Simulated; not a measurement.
C: equation of state with PBEsol+D4

Crystal: C.

```
C
1.0
     1.23319    0.71198    8.28262
    -1.23319    0.71198    8.28262
     0.00000   -1.42396    8.28262
C
4
Direct
  0.08717 0.08717 0.08717
  0.75385 0.75385 0.75385
  0.24615 0.24615 0.24615
  0.91283 0.91283 0.91283
```

This isn't the form of C at room conditions, which is graphite.

- Program: an electronic-structure code
- Task: equation of state
- Functional: PBEsol
- Dispersion: D4
- Potentials or basis: all-electron LAPW, non-relativistic
- Basis error allowed: 0.001 eV/atom
- k mesh: 12 × 12 × 12
- Occupations: fermi-dirac, width 0.05 eV
- Spin: collinear spin, antiferromagnetic start, moments held on the sites
- Starting moments: [0.5, -0.5, 0.5, -0.5] μB
- Moments locked: each atom's moment, at its start value

```yaml
Equilibrium_volume: "11.47 Å³/atom (rough: see the caveat)"
Bulk_modulus_at_fixed_shape_and_positions: 333 GPa (rough)
```

Energy against volume, from the lowest point:
```csv
volume (Å³/atom),energy (meV/atom)
10.254,113.63
10.472,78.80
10.690,49.93
10.908,25.02
11.126,9.23
11.345,0.00
```

All runs of the series together: 16 min on 2 threads of Intel(R) Xeon(R) 6975P-C (Granite Rapids), with other jobs on the host.

Caveat: the fit is doubtful: noisy points or a state that changes with volume; the minimum lies near or beyond the end of the volumes run; the SCF stop doesn't bound the stress; each atom's moment is held at its typed value, so this isn't a free magnetic state; the cell was scaled at fixed shape and fractional positions, which overstates the stiffness of a crystal with free parameters, most of all of layers and chains.
